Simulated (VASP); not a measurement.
Crystal: LiTaO3.

```
CELL_PARAMETERS angstrom
2.57700 1.48783 4.59433
-2.57700 1.48783 4.59433
0.00000 -2.97566 4.59433
ATOMIC_POSITIONS crystal
Ta 0.49910 0.49910 0.49910
Ta 0.99910 0.99910 0.99910
O 0.13630 0.77357 0.38073
O 0.77357 0.38073 0.13630
O 0.38073 0.13630 0.77357
O 0.88073 0.27357 0.63630
O 0.63630 0.88073 0.27357
O 0.27357 0.63630 0.88073
Li 0.21920 0.21920 0.21920
Li 0.71920 0.71920 0.71920
```

- Program: VASP 6.6.1
- Task: relaxation of cell and atoms
- Functional: PBE
- Potentials or basis: VASP PAW PBE potentials, release 64 (Ta_pv, O, Li_sv)
- Cutoff: 600 eV
- k mesh: 5 × 5 × 5
- Occupations: fermi-dirac, width 0.05 eV
- Spin: no spin polarisation

At the start: pressure 5.7 GPa; volume 10.57 Å³/atom.

Question: Where does the relaxation end?

Answer: Over 17 steps the energy falls by 4.9 meV/atom and the volume is 10.83 Å³/atom (+2.4 %); space group R3c (No. 161, to 0.05 Å).

Step by step:
| step | energy change (eV) | largest force (eV/Å) | pressure (GPa) | volume (Å³) |
| --- | --- | --- | --- | --- |
| 1 | 0.0000 | 0.2868 | 5.65 | 105.69 |
| 2 | 0.0519 | 0.5167 | -7.27 | 111.50 |
| 3 | -0.0456 | 0.0910 | 0.04 | 107.99 |
| 4 | -0.0456 | 0.0864 | 0.17 | 107.94 |
| 5 | -0.0474 | 0.0401 | 0.07 | 108.11 |
| 6 | -0.0479 | 0.0492 | -0.01 | 108.24 |
| 7 | -0.0482 | 0.0230 | -0.06 | 108.26 |
| 8 | -0.0483 | 0.0185 | -0.10 | 108.27 |
| 9 | -0.0483 | 0.0149 | 0.20 | 108.14 |
| 10 | -0.0484 | 0.0161 | 0.07 | 108.19 |
| 11 | -0.0484 | 0.0130 | 0.05 | 108.21 |
| 12 | -0.0485 | 0.0139 | -0.02 | 108.26 |
| 13 | -0.0486 | 0.0083 | 0.02 | 108.26 |
| 14 | -0.0486 | 0.0086 | 0.06 | 108.26 |
| 15 | -0.0486 | 0.0069 | -0.14 | 108.34 |
| 16 | -0.0486 | 0.0062 | -0.04 | 108.29 |
| 17 | -0.0486 | 0.0027 | -0.02 | 108.28 |

Final structure:
```
Ta O Li
1.0
     2.59527    1.49838    4.64066
    -2.59527    1.49838    4.64066
     0.00000   -2.99676    4.64066
Ta O Li
2 6 2
Direct
  0.50005 0.50005 0.50005
  0.00005 0.00005 0.00005
  0.13645 0.77322 0.38150
  0.77322 0.38150 0.13645
  0.38150 0.13645 0.77322
  0.88150 0.27322 0.63645
  0.63645 0.88150 0.27322
  0.27322 0.63645 0.88150
  0.21768 0.21768 0.21768
  0.71768 0.71768 0.71768
```

Caveat: the cutoff is under 1.25 times the usual one of these potentials, so pressure, stress and relaxed cells hold a basis-set (Pulay) error.

Time and hardware: the PBE cell relaxation behind this (10 atoms in its input) took 16 min of wall time on one MPI rank of Intel Xeon 6975P-C (Granite Rapids). Launch command: `mpirun -np 1 vasp_std > vasp.out`. The host was shared with other jobs.
